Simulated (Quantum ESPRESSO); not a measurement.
AlPt: zone-centre phonons under several settings

```
Pt Al
1.0
     3.09155    0.00000    0.00000
     0.00000    3.09155    0.00000
     0.00000    0.00000    3.09155
Pt Al
1 1
Direct
  0.50000 0.50000 0.50000
  0.00000 0.00000 0.00000
```

Measurements of this composition are mostly on another form, of space group No. 198.

All runs used Quantum ESPRESSO 7.5; potentials JTH 2.0 PBE; k mesh 9 × 9 × 9; relaxed cell; no spin polarisation; cutoff 707 eV; occupations cold, width 0.2 eV.

```tsv
level	volume (Å³/atom)	lowest optical mode without the field (cm⁻¹)
PBE	?	?
PBE+D2	13.82	247
PBE+D3(BJ)	14.24	235
rPW86PBE+rVV10	15.14	201
rev-vdW-DF2	14.63	216
```

**Question.** What stands in the row left open?

**Answer.** Volume 14.73 Å³/atom; lowest optical mode without the field 212 cm⁻¹.

Caveats: the mesh is thin for the phonons of a metal; pairwise dispersion overbinds metals, which lowers pressure and volume (some runs); the potentials were made for another functional, which shifts forces and pressure (some runs).

For the row left open. Caveat: the mesh is thin for the phonons of a metal.

Time and hardware: 5 timed runs behind this took 2.3 to 6.3 min of wall time each (median 2.4 min), on one thread of Intel Xeon 6975P-C (Granite Rapids). For example: PBE phonon run, 2.3 min; PBE+D2 phonon run, 2.4 min; rev-vdW-DF2 phonon run, 6.3 min. Each time covers all that its run computed. The hosts were shared with other jobs.
